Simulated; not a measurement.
## BaTiO₃: settings compared

The input file (plane waves):

```yaml
crystal:
  lattice:
    - [4.04757787, 0.0, 0.0]
    - [0.0, 8.09515575, 0.0]
    - [0.0, 0.0, 4.04757787]
  atoms:
    - { symbol: Ba, position: [0.0, 0.0, 0.0] }
    - { symbol: Ba, position: [0.0, 0.5, 0.0] }
    - { symbol: Ti, position: [0.5, 0.25, 0.5] }
    - { symbol: Ti, position: [0.5, 0.75, 0.5] }
    - { symbol: O, position: [0.5, 0.25, 0.0] }
    - { symbol: O, position: [0.5, 0.75, 0.0] }
    - { symbol: O, position: [0.0, 0.25, 0.5] }
    - { symbol: O, position: [0.0, 0.75, 0.5] }
    - { symbol: O, position: [0.5, 0.0, 0.5] }
    - { symbol: O, position: [0.5, 0.5, 0.5] }
  symmetry: { tolerance: 0.0003 }
kpoints:
  mp_grid: { grid: [5, 3, 5], shift: [0, 0, 0] }
magnetization:
  spin_polarized: false
scf:
  occupations: { method: fermi_dirac }
hamiltonian:
  pseudopotentials: { kind: paw }
  xc: r2scan
  hubbard:
    projectors: all-electron-ortho-atomic
    sites: [{ species: Ti, l: d, u_eff: 6.6 }]
basis:
  ecutwfc: 500
output:
  forces: true
  stress: true
  eigenvalues: true
  write_density: true
  write_potential: true
  elf: true
  volumetric_format: npy
```

The command:

```bash
dft run input.yaml --threads 1 --pin off --max-ram 2560MiB --backend cpu --events-out ev --progress --plain --runs-dir out
```

Origin of the cell: a database entry, scaled a little.

The smearing width isn't typed, so it takes its default of 0.1 eV.

Output of this run (shortened):

```
Ba: projections on atomic orbitals take those of the free atom [Kr 4d10] 5s2 5p6 6s2, of charge +0.00 (hamiltonian.pseudopotentials.projection_atoms); the dataset's partial waves leave at mos […]
Ti: projections on atomic orbitals take those of the free atom [Ne] 3s2 3p6 3d2 4s2, of charge +0.00 (hamiltonian.pseudopotentials.projection_atoms); the dataset's partial waves leave at most […]
O: projections on atomic orbitals take those of the free atom [He] 2s2 2p4, of charge +0.00 (hamiltonian.pseudopotentials.projection_atoms); the dataset's partial waves leave at most 1.9e-8 o […]
Pseudopotentials: kind: paw
Pseudopotential: Ba, paw, valence charge 10, recommended cutoff 500 eV (meta_gga), Ba.paw
Pseudopotential: Ti, paw, valence charge 12, recommended cutoff 500 eV (meta_gga), Ti.paw
Pseudopotential: O, paw, valence charge 6, recommended cutoff 500 eV (meta_gga), O.paw
Functional definition: r2SCAN
  exchange = r2scan_x(k0 = k0, k1 = k1, a1 = a1)
  correlation = r2scan_c
Crystal: 10 atoms, lattice volume = 132.622 Å³
[… 14 lines left out …]
Initial density: superposition of atomic densities (chi_scale 0.1, normalization cell, long waves of neutral atoms under a Hubbard term (reshape's long-wave potential 0.00 eV rms, cloud 2.81 Å wide))
Functional: x = r2scan, c = r2scan; τ floored in thin density (d = 2e-4 eV/Å³)
SCF iter   1: F=—  HF=-20358.549548 eV  Δρ=7.61e-2  dr2=1.15e1  dr2_τ=8.62e-1
SCF iter   2: F=—  HF=-20356.765449 eV  Δρ=3.66e-2  dr2=1.75e0  dr2_τ=2.17e-1  defer=30
SCF iter   3: F=—  HF=-20356.663109 eV  Δρ=1.39e-2  dr2=2.20e-1  dr2_τ=2.60e-2  defer=30
SCF iter   4: F=—  HF=-20356.714271 eV  Δρ=6.32e-3  dr2=3.77e-2  dr2_τ=6.70e-3  defer=11
SCF iter   5: F=—  HF=-20356.718391 eV  Δρ=2.20e-3  dr2=6.44e-3  dr2_τ=5.25e-4  defer=7
SCF iter   6: F=—  HF=-20356.718057 eV  Δρ=5.89e-4  dr2=5.54e-4  dr2_τ=3.75e-5  defer=7
SCF iter   7: F=—  HF=-20356.717997 eV  Δρ=1.65e-4  dr2=3.13e-5  dr2_τ=3.09e-6  defer=7
SCF iter   8: F=—  HF=-20356.718000 eV  Δρ=5.87e-5  dr2=3.95e-6  dr2_τ=5.82e-7  defer=7
SCF iter   9: F=—  HF=-20356.718000 eV  Δρ=1.49e-5  dr2=2.43e-7  dr2_τ=1.13e-8  defer=7
SCF iter  10: F=-20356.718000 eV  HF=-20356.718000 eV  Δρ=2.38e-6  dr2=5.81e-9  dr2_τ=2.51e-10
the search or the solves at the SCF's close seem to have found levels that the self-consistency loop had missed (the run counts 3). By its estimate they hold under 1e-12 electrons; where the […]
SCF 1 converged in 10 iterations: F = -20356.718000 eV  dr2 = 5.81e-9
SCF converged after 10 iterations
Free energy (F): -20356.718000 eV
Harris-Foulkes:  -20356.718000 eV  (|F-HF|=1.09e-9)
Internal energy: -20356.718000 eV  (E = F + TS)
E sigma→0 (E₀):  -20356.718000 eV
Entropy (-TS):   -0.000000 eV (-0.000 meV/atom)
Fermi energy:    11.321092 eV
--- Per-component energies (eV) ---
  E_band       = -395.924909
  E_kinetic    = 1938.836879
  E_local      = -4240.567136  (includes V_loc(G=0)·N_el)
  E_nonlocal   = 392.900000
  E_hartree    = 1637.451596
  E_xc         = -950.031876
  E_vxc        = -1207.404172  (∫ρ·V_xc dr)
  E_hubbard    = 10.048562  (on-site DFT+U / exact-exchange correction)
  E_vhub       = 7.208787  (the Hubbard potential's part of the band-sum identity)
  E_paw        = -13565.894883  (= ΣΔE_a)
  E_vpaw       = -635.287743  (= ΣTr[D̂ρ^β])
  E_aug_tail   = 0.006051  (compensation charges beyond the density's cutoff)
  E_vtau       = 73.478472  (kinetic-family band-sum trace: ∫τ·v_τ [+ j·A + Jᵃ·Aᵃ] dr)
  E_ewald      = -5578.909466
  E_core_change = -0.557728  (= ΣΔE_core)
  E_smearing   = -0.000000  (= −TS)
[… 8 lines left out …]
  atom   7  O      0.000000     0.000000     0.000000
  atom   8  O      0.000000     0.000000     0.000000
  atom   9  O     -0.000000     0.000000     0.000000
  atom  10  O     -0.000000     0.000000     0.000000
  max |Σ_I F_I| component: 0.0 eV/Å
--- Stress (GPa, compression-positive) ---
       -4.410847       0.000000       0.000000
        0.000000      -4.423825      -0.000000
        0.000000      -0.000000      -4.410847
  P = ⅓ Tr σ = -4.4152 GPa (-44.152 kbar)
Occupation matrices written to <dir>
```

The same input was run again with these changes:

1. `scf.eigensolver.kind` default → davidson; `basis.xc_grid` default → 2; `kpoints.mp_grid.grid` [5, 3, 5] → [2, 1, 2]
2. `scf.convergence.dr2_threshold` default → 1.0e-11; `basis.ecutwfc` 500 → "400 eV"
3. `basis.ecutrho_ratio` default → 8
4. `scf.mixing.preconditioner` default → kerker_dos

| run | end | SCF iterations | P (GPa) | max force component (eV/Å) | moment (μB) | ΔE(σ→0) (meV/atom) |
| --- | --- | --- | --- | --- | --- | --- |
| base | converged | 10 | -4.42 | 0.000 | – | 0 |
| 1 | converged | 10 | -2.64 | 0.000 | – | 126.13 |
| 2 | converged | 12 | -4.43 | 0.000 | – | 6.27 |
| 3 | converged | 10 | -4.42 | 0.000 | – | 0.00 |
| 4 | converged | 11 | -4.42 | 0.000 | – | 0.00 |

Energies are compared only where functional, datasets, charge and starting cell are the same.

Not properties of the system: run 1 (too coarse or loose: `kpoints.mp_grid.grid` = [2, 1, 2]).

Run 2: the cutoff lies below the datasets' advice.

The base run ran for 20 s on 1 thread of Arm Neoverse V2, with other jobs on the host, peak memory 0.72 GiB, from the program's own first density.
